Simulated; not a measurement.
**CaPd: what symmetry allows forces and stress to be**

```xyz
2
Lattice="3.5940 0.0000 0.0000 0.0000 3.6466 0.0000 0.0000 0.0000 3.5940" Properties=species:S:1:pos:R:3 pbc="T T T"
Ca    0.0000   -0.1040    0.0000
Pd    1.7970    1.9273    1.7970
```

Method: DFT PBE, scalar-relativistic, plane waves, PAW.

Settings: cutoff 420 eV, Γ-centred mesh 10×10×10 on the computed 2-atom cell, Gaussian smearing of 0.10 eV; no spin polarisation.

This distorted cell has space group P4mm, with 8 operations.

Without a calculation: in which directions can each atom feel a force?

A force must be left unchanged by every operation that keeps its atom in place, so it lies in the space that those operations leave fixed. Atoms that the group maps onto each other feel forces of one size.
| atom | site symmetry | operations at the site | equivalent to atom | allowed force (Cartesian) |
| --- | --- | --- | --- | --- |
| Ca1 | 4mm | 8 | 1 | along (0.00, 1.00, 0.00) |
| Pd2 | 4mm | 8 | 2 | along (0.00, 1.00, 0.00) |

That leaves 2 independent force components of 6, tied by 1 condition that the forces sum to zero, so 1 remains. A relaxation in this cell that keeps the symmetry moves the atoms in these directions alone.

And the stress tensor?

It must be invariant under the point group, which leaves 2 independent components: yz, xz, xy vanish; xx = zz.

Do the computed values obey this?

Yes. Forces (eV/Å):
```
Ca1  0.000  0.389  0.000
Pd2  0.000 -0.389  0.000
```

Stress (GPa, compression positive, xx yy zz yz xz xy): -2.16 -3.12 -2.16 0.00 0.00 0.00. The program imposes the same operations on density, forces and stress, so this confirms the analysis and is no independent test of the calculation.

Run time: the PBE single point behind this (2 atoms in its input) took 4.8 s on one thread (processor not recorded). Launch command: `dft run input.yaml --threads 1 --pin off --max-ram 1331MiB --backend cpu --events-out ev --progress --plain --runs-dir out`. The program was a development build.
